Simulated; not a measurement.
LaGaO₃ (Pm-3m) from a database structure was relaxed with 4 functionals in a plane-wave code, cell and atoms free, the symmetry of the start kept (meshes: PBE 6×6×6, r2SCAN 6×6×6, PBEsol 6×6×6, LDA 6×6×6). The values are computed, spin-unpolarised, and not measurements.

The LDA result:
```yaml
crystal:
  lattice:
    - [3.82818, 0.00000, 0.00000]
    - [0.00000, 3.82818, 0.00000]
    - [0.00000, 0.00000, 3.82818]
  atoms:
    - { symbol: La, position: [0.50000, 0.50000, 0.50000] }
    - { symbol: Ga, position: [0.00000, 0.00000, 0.00000] }
    - { symbol: O, position: [0.00000, 0.50000, 0.00000] }
    - { symbol: O, position: [0.00000, 0.00000, 0.50000] }
    - { symbol: O, position: [0.50000, 0.00000, 0.00000] }
```

The symmetry is Pm-3m (No. 221, cubic); a = 3.828 Å in the conventional setting, 11.22 Å³ an atom. La has 12 O at 2.71 Å; Ga has 6 O at 1.91 Å; O has 2 Ga at 1.91 Å and 4 La at 2.71 Å.

(1) Order the functionals by the relaxed volume, smallest first.
A. PBE
B. r2SCAN
C. LDA
D. PBEsol

(2) What lattice does PBE give?

(3) What lattice does PBEsol give?

(4) Held at the r2SCAN cell, what mean stress do LDA and PBE find, and does its sign point to their own minimum?

Answers

(1) C (11.22 Å³/atom), D (11.54 Å³/atom), B (11.67 Å³/atom), A (11.99 Å³/atom).

(2) a = 3.914 Å; the volume differs by +6.9 % from LDA's. Around La lie 12 O at 2.77 Å; around Ga lie 6 O at 1.96 Å; around O lie 2 Ga at 1.96 Å and 4 La at 2.77 Å.

(3) a = 3.865 Å; the volume differs by +2.9 % from LDA's. La is surrounded by 12 O at 2.73 Å; Ga is surrounded by 6 O at 1.93 Å; O is surrounded by 2 Ga at 1.93 Å and 4 La at 2.73 Å.

(4) Yes. LDA -7.55 GPa, and its relaxed volume is -3.8 % from r2SCAN's; PBE +5.17 GPa, and its relaxed volume is +2.8 % from r2SCAN's. Compression counts positive, so a positive stress asks for a larger cell.

Wall times with 5 atoms in the input: LDA single point, 1.1 s; PBE band structure, 1.3 s; PBE relaxation, 1.9 s; PBEsol relaxation, 4 s; LDA relaxation, 4.3 s; r2SCAN relaxation, 5.8 s. They ran on 4 threads of Arm Neoverse V1. Launch command: `dft run input.yaml --threads 4 --pin off --max-ram 5529MiB --backend cpu --events-out ev --progress --plain --runs-dir out`. This isn't a like-for-like benchmark. The hosts were shared, so the times are rough. The program was a development build.
